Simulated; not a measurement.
Crystal: CaH2O2 (Portlandite).

```
Ca O H
1.0
     3.58900    0.00000    0.00000
    -1.79450    3.10817    0.00000
     0.00000    0.00000    4.91100
Ca O H
1 2 2
Direct
  0.00000 0.00000 0.00000
  0.66667 0.33333 0.23410
  0.33333 0.66667 0.76590
  0.66667 0.33333 0.42850
  0.33333 0.66667 0.57150
```

Base run:

| Item | Value |
| --- | --- |
| Program | unnamed code |
| Functional | PBE |
| Potentials or basis | built-in PAW |
| Cutoff | 420 eV (not typed: the program's choice for these potentials) |
| k mesh | 9 × 9 × 6 |
| Occupations | fermi-dirac, width 0.05 eV |
| Spin | no spin polarisation |

Its results: band gap on the k mesh 4.27 eV, direct; pressure 2.7 GPa; largest force 0.798 eV/Å.

Q: The run is repeated on the same cell with these changes: functional from PBE to LDA. What comes out?

A: Band gap on the k mesh 3.96 eV, direct; pressure -2.6 GPa; largest force 1.298 eV/Å.

LDA binds more tightly than PBE, so the same cell stands under less pressure.

Caveats: the PAW data sets come from PBE, with cores solved anew for the run's functional, which leaves a small shift of forces and pressure (some runs); forces of over 1 eV/Å show positions far from the minimum, so gaps and moduli don't describe the material at rest (some runs).

Wall-clock times with 5 atoms in the input: PBE band structure, 2.8 s on 2 threads of Intel Xeon 6975P-C (Granite Rapids); LDA band structure, 7.2 s on one thread of Intel Xeon at 2.3 GHz. Each time covers all that its run computed. The hosts were shared, so the times are rough. The program was a development build.
